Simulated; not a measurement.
Input and command of a calculation (plane waves; scalar-relativistic PAW potentials unless the input names others):

```yaml
crystal:
  lattice:
    - [6.4340885832, -1.9102044668, 0.0101819151]
    - [6.4340885832, 1.9102044668, 0.0101819151]
    - [-0.0519054311, 0.0, 3.9579914089]
  atoms:
    - { symbol: Nb, position: [0.8532018028, 0.8535541582, 0.9376219976] }
    - { symbol: Nb, position: [0.1464458418, 0.1467981972, 0.0623780024] }
    - { symbol: O, position: [0.8547454511, 0.8475393025, 0.4867474222] }
    - { symbol: O, position: [0.1524606975, 0.1452545489, 0.5132525778] }
    - { symbol: O, position: [-0.0065438021, 0.0065438021, 0.0] }
    - { symbol: O, position: [0.6855370512, 0.6841532664, 0.0037574677] }
    - { symbol: O, position: [0.3158467336, 0.3144629488, 0.9962425323] }
basis:
  ecutwfc: 420
  ecutrho_ratio: 12
kpoints:
  mp_grid: { grid: [8, 8, 8] }
hamiltonian:
  xc: pbesol
scf:
  occupations: { method: gaussian, width: 0.05 }
  convergence: { dr2_threshold: 1.0e-08 }
output:
  forces: true
  eigenvalues: true
  stress: true
```

```bash
dft run input.yaml --threads 2 --pin off --max-ram 5120MiB --backend cpu --events-out ev --progress --plain --runs-dir out
```

Abridged log:
```
Warning: output.stress: scf.convergence.dr2_threshold = 1e-8 eV is looser than the 7e-10 eV advised for a printed stress (1e-10 eV for each atom of the cell: 7). ...
Basis set: ecut = 420 eV, 1913 PW (Γ), exchange–correlation on 160×160×96 points (8 copies of the dense FFT grid, shifted against one another)
Bands: 35, of which v1, the nominal top of the filled ones, is band 28 counted from 1 (27 counted from 0)
Symmetry: 2 space group operations
k-points: 150 of 512 (time reversal used)
SCF iter   1: F=—  HF=-11801.273459 eV  |F-HF|=—  |Δ(HF+E_count)|=         —  Δρ=1.80e-2  dr2=2.76e-1  ethr=1.77e-3  ⟨swp⟩=6.1  Hψ=21736  notcnv=0  defer=2
SCF iter   2: F=—  HF=-11801.223833 eV  |F-HF|=—  |Δ(HF+E_count)|=   4.96e-2  Δρ=6.68e-3  dr2=3.99e-2  ethr=4.93e-4  ⟨swp⟩=2.0  Hψ=9599  notcnv=0  defer=189
SCF iter   3: F=—  HF=-11801.216691 eV  |F-HF|=—  |Δ(HF+E_count)|=   7.14e-3  Δρ=1.81e-3  dr2=2.38e-3  ethr=7.13e-5  ⟨swp⟩=2.0  Hψ=8265  notcnv=0  defer=39
automatic band count: iteration 3 solves 34 bands in place of 35: the levels show a gap, and the empty bands left out lie too high to hold charge; the band table lists the bands solved (type scf.n_extra_bands for more)
SCF iter   4: F=—  HF=-11801.216853 eV  |F-HF|=—  |Δ(HF+E_count)|=   1.62e-4  Δρ=8.66e-4  dr2=6.31e-4  ethr=4.25e-6  ⟨swp⟩=2.0  Hψ=8939  notcnv=0  defer=39
SCF iter   5: F=—  HF=-11801.216794 eV  |F-HF|=—  |Δ(HF+E_count)|=   5.93e-5  Δρ=2.37e-4  dr2=4.69e-5  ethr=1.13e-6  ⟨swp⟩=2.0  Hψ=7886  notcnv=0  defer=39
SCF iter   6: F=—  HF=-11801.216823 eV  |F-HF|=—  |Δ(HF+E_count)|=   2.91e-5  Δρ=9.69e-5  dr2=1.06e-5  ethr=8.38e-8  ⟨swp⟩=2.0  Hψ=7614  notcnv=0  defer=39
SCF iter   7: F=—  HF=-11801.216824 eV  |F-HF|=—  |Δ(HF+E_count)|=   1.09e-6  Δρ=4.53e-5  dr2=2.72e-6  ethr=1.90e-8  ⟨swp⟩=2.0  Hψ=7626  notcnv=0  defer=39
SCF iter   8: F=—  HF=-11801.216823 eV  |F-HF|=—  |Δ(HF+E_count)|=   6.97e-7  Δρ=2.07e-5  dr2=4.82e-7  ethr=4.86e-9  ⟨swp⟩=2.0  Hψ=7631  notcnv=0  defer=39
SCF iter   9: F=—  HF=-11801.216823 eV  |F-HF|=—  |Δ(HF+E_count)|=   2.96e-7  Δρ=5.98e-6  dr2=5.03e-8  ethr=8.60e-10  ⟨swp⟩=2.0  Hψ=7608  notcnv=0  defer=39
SCF iter  10: F=-11801.216823 eV  HF=-11801.216823 eV  |F-HF|=9.85e-9  |Δ(HF+E_count)|=   8.77e-8  Δρ=1.10e-6  dr2=2.45e-9  ethr=1.79e-11  ⟨swp⟩=6.0  Hψ=19205  notcnv=0
SCF 1 converged in 10 iterations: F = -11801.216823 eV  dr2 = 2.45e-9
SCF converged after 10 iterations
Free energy (F): -11801.216823 eV
Harris-Foulkes:  -11801.216823 eV  (|F-HF|=9.85e-9)
Internal energy: -11801.216823 eV  (E = F + TS)
E sigma→0 (E₀):  -11801.216823 eV
Fermi energy:    7.450147 eV
--- Forces (eV/Å), atoms counted from 1 ---
  atom   1  Nb     0.00420223    -0.00480610    -0.00036392
  atom   2  Nb    -0.00420223    -0.00480610     0.00036392
  atom   3  O      0.00058879     0.01686953     0.00174045
  atom   4  O     -0.00058879     0.01686953    -0.00174045
  atom   5  O      0.00000000    -0.03044794     0.00000000
  atom   6  O      0.00163260     0.00316023     0.00034073
  atom   7  O     -0.00163260     0.00316023    -0.00034073
--- Stress (GPa, compression-positive) ---
       -0.030347       0.000000      -0.001059
        0.000000       0.003183       0.000000
       -0.001059       0.000000      -0.042530
  P = ⅓ Tr σ = -0.0232 GPa (-0.232 kbar)
```

Apart from outputs and empty bands, the input differs from a reference run on usual settings in basis.ecutrho_ratio: not typed → 12; scf.convergence.dr2_threshold: not typed → 1e-08. The reference, at the same geometry (not necessarily relaxed), gave pressure -0.02 GPa, largest force 0.030 eV/Å, gap on the mesh 2.18 eV. This run converged in 10 SCF iterations (reference: 9) with an energy at zero smearing within 0.01 meV/atom of the reference's, pressure -0.02 GPa, largest force 0.030 eV/Å, gap on the mesh 2.18 eV.

It took 24 s on 2 threads of Intel(R) Xeon(R) Processor @ 2.70GHz, on a shared host, peak memory 0.82 GiB.